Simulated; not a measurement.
# Al3Pt2: the cost of one run

Program: an electronic-structure code. Level of theory: DFT PBEsol, scalar-relativistic, plane waves, PAW. These are calculated values, not measurements.

10 further runs of the same task are left out: 1 that didn't finish, 9 set aside as unsound or not needed.

### 1 The system as given

It takes space group P-3m1 (No. 164, trigonal). Conventional cell: a = 4.206 Å, b = 4.206 Å, c = 5.179 Å, α = 90.00°, β = 90.00°, γ = 120.00°. Al (site symmetry -3m) has 6 Pt at 2.57 Å as nearest neighbours. Around Al (site symmetry 3m) lie 5 Pt at 2.50 to 2.68 Å and 3 Al at 2.86 Å. Around Pt (site symmetry 3m) lie 8 Al at 2.50 to 2.68 Å.

Structure file:

```cif
data_structure
_symmetry_space_group_name_H-M 'P 1'
_symmetry_Int_Tables_number 1
_cell_length_a 4.2061
_cell_length_b 4.2061
_cell_length_c 5.1795
_cell_angle_alpha 90.000
_cell_angle_beta 90.000
_cell_angle_gamma 120.000
_cell_volume 79.36
loop_
_atom_site_label
_atom_site_type_symbol
_atom_site_fract_x
_atom_site_fract_y
_atom_site_fract_z
_atom_site_occupancy
Al1 Al 0.00000 0.00000 0.00000 1
Al2 Al 0.33333 0.66667 0.64654 1
Al3 Al 0.66667 0.33333 0.35346 1
Pt1 Pt 0.33333 0.66667 0.16447 1
Pt2 Pt 0.66667 0.33333 0.83553 1
```

It goes back to an entry of the Materials Project, which need not be the stable form.

It is the result of an earlier relaxation at this level (volume 15.87 Å³/atom; gap on the mesh: none (metal)).

### 2 The scan

The energy is mapped over a normal mode and a strain (zone-centre modes of the cell shown) (x along [1 0 0], y along [1 2 0], z along [0 0 1] of the conventional cell).

- amplitude of mode 14 (336 cm⁻¹), largest displacement in the unstrained cell: 11 values from −0.249 to 0.249 Å
- strain +e along z and -e/2 along x and y: 7 values from −7.00 to 7.00 %

Nothing else is relaxed (the pattern is fixed in fractional coordinates). Energies count from the relaxed high-symmetry cell. Points are written as (first, second).

The modes come from a phonon run on the reference cell, made beforehand.

The patterns, per unit of each coordinate (Å):

```
atom     x1      y1     z1
 Al1  0.000   1.000  0.000
 Al2  0.000  -0.146  0.000
 Al3  0.000  -0.146  0.000
 Pt4  0.000  -0.049  0.000
 Pt5  0.000  -0.049  0.000
```

### 3 Grid point (−0.100 Å, −7.00 %)

input.yaml reads:

```yaml
crystal:
  lattice:
    - [4.3533628418, 0.0, 0.0]
    - [-2.1766814209, 3.7701228129, 0.0]
    - [0.0, 0.0, 4.8169131948]
  atoms:
    - { symbol: Al, position: [-0.0136714379, -0.0273428758, 0.0] }
    - { symbol: Al, position: [0.3353279876, 0.6706559752, 0.6465371122] }
    - { symbol: Al, position: [0.668661321, 0.3373226419, 0.3534628878] }
    - { symbol: Pt, position: [0.3340028878, 0.6680057757, 0.1644702453] }
    - { symbol: Pt, position: [0.6673362212, 0.3346724424, 0.8355297547] }
basis:
  ecutwfc: 420
kpoints:
  mp_grid: { grid: [12, 12, 8] }
hamiltonian:
  xc: pbesol
scf:
  occupations: { method: gaussian, width: 0.15 }
output:
  forces: true
  stress: true
  eigenvalues: true
```

Command:

```console
$ dft run input.yaml --threads 4 --pin off --max-ram 8192MiB --backend cpu --events-out ev --progress --plain --runs-dir out
```

**Question.** How long does this run take on 4 threads of Arm Neoverse V2, shared host, and how much memory does it need?

About 15 s, with a peak of 0.74 GiB.
